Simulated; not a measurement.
# LiPt: the crystal squeezed far

The task here is to estimate one member of a computed series from the others.

Method: DFT r²SCAN, with the methods named in each step.

### The system as given

It takes space group P-6m2 (No. 187, hexagonal). The conventional cell has a = 2.737 Å, b = 2.737 Å, c = 4.199 Å, α = 90.00°, β = 90.00°, γ = 120.00°. Li (site symmetry -6m2) has 6 Pt at 2.63 Å and 6 Li at 2.74 Å as nearest neighbours. Pt (site symmetry -6m2) is surrounded by 6 Li at 2.63 Å and 6 Pt at 2.74 Å.

Structure file:

```cif
data_structure
_symmetry_space_group_name_H-M 'P-6m2'
_symmetry_Int_Tables_number 187
_cell_length_a 2.7369
_cell_length_b 2.7369
_cell_length_c 4.1985
_cell_angle_alpha 90.000
_cell_angle_beta 90.000
_cell_angle_gamma 120.000
_cell_volume 27.24
loop_
_atom_site_label
_atom_site_type_symbol
_atom_site_symmetry_multiplicity
_atom_site_Wyckoff_symbol
_atom_site_fract_x
_atom_site_fract_y
_atom_site_fract_z
_atom_site_occupancy
Li1 Li 1 b 0.00000 0.00000 0.50000 1
Pt1 Pt 1 e 0.66667 0.33333 0.00000 1
```

The file gives the conventional cell by its symmetry; the runs use the cell typed in the input.

Whether this phase is the stable one at these pressures isn't tested.

Atoms are numbered in the order of the input: Li1, Pt2.

The first run:

Contents of input.yaml:

```yaml
crystal:
  lattice:
    - [2.7369131822, 0.0, 0.0]
    - [-1.3684565911, 2.3702363437, 0.0]
    - [0.0, 0.0, 4.1985195714]
  atoms:
    - { symbol: Li, position: [0.0, 0.0, 0.5] }
    - { symbol: Pt, position: [0.6666666667, 0.3333333333, 0.0] }
kpoints:
  mp_grid: { grid: [15, 15, 9] }
  band_path:
    path:
      - [0.0, 0.0, 0.0]
      - [0.5, 0.0, 0.0]
      - [0.3333333333, 0.3333333333, 0.0]
      - [0.0, 0.0, 0.0]
      - [0.0, 0.0, 0.5]
      - [0.5, 0.0, 0.5]
      - [0.3333333333, 0.3333333333, 0.5]
      - [0.0, 0.0, 0.5]
      - [0.5, 0.0, 0.5]
    npoints: 14
scf:
  occupations: { method: fermi_dirac, width: 0.05 }
hamiltonian:
  xc: r2scan
  pseudopotentials: { kind: all_electron, lapw: { basis_error: 0.001 } }
output:
  forces: true
  stress: true
  eigenvalues: true
  populations: true
```

On the command line:

```
$ dft run input.yaml --threads 1 --pin off --max-ram 2048MiB --backend cpu --events-out ev --progress --plain --runs-dir out
```

Steps of the session up to this table: The reference volume, LAPW; Volume scaled by 1, crystal datasets; Volume scaled by 0.85, LAPW; Volume scaled by 0.75, LAPW; Volume scaled by 0.4, LAPW; Volume scaled by 0.4, crystal datasets.

One of the session's tables, all rows but one given; the rest of the session is left out.

| method | volume over the first | volume (Å³/atom) | pressure (GPa) |
| --- | --- | --- | --- |
| LAPW | 1 | 13.618 | 0.07 |
| LAPW | 0.85 | 11.575 | 26.82 |
| LAPW | 0.75 | 10.214 | 61.67 |
| LAPW | 0.4 | 5.447 | 770.62 |
| PAW | 1 | 13.618 | 0.07 |
| PAW | 0.85 | 11.575 | 26.81 |
| PAW | 0.75 | 10.214 | 61.69 |
| PAW | 0.4 | 5.447 | 771.20 |
| crystal datasets | 1 | 13.618 | 0.07 |
| crystal datasets | 0.4 | ? | ? |

Estimate the missing values for crystal datasets, 0.4.

The run gave: volume (Å³/atom): 5.447; pressure (GPa): 770.66.

Limits of these values: Warnings in the runs' records: gradients without spin orbit, crystal datasets made.

Cost: 14 timed runs behind this (inputs of 2 atoms) took 6.9 to 54 s of wall time each (median 27 s), on one thread of Intel Xeon Platinum 8488C (Sapphire Rapids). The hosts were shared, so the times are rough. The program was a development build.
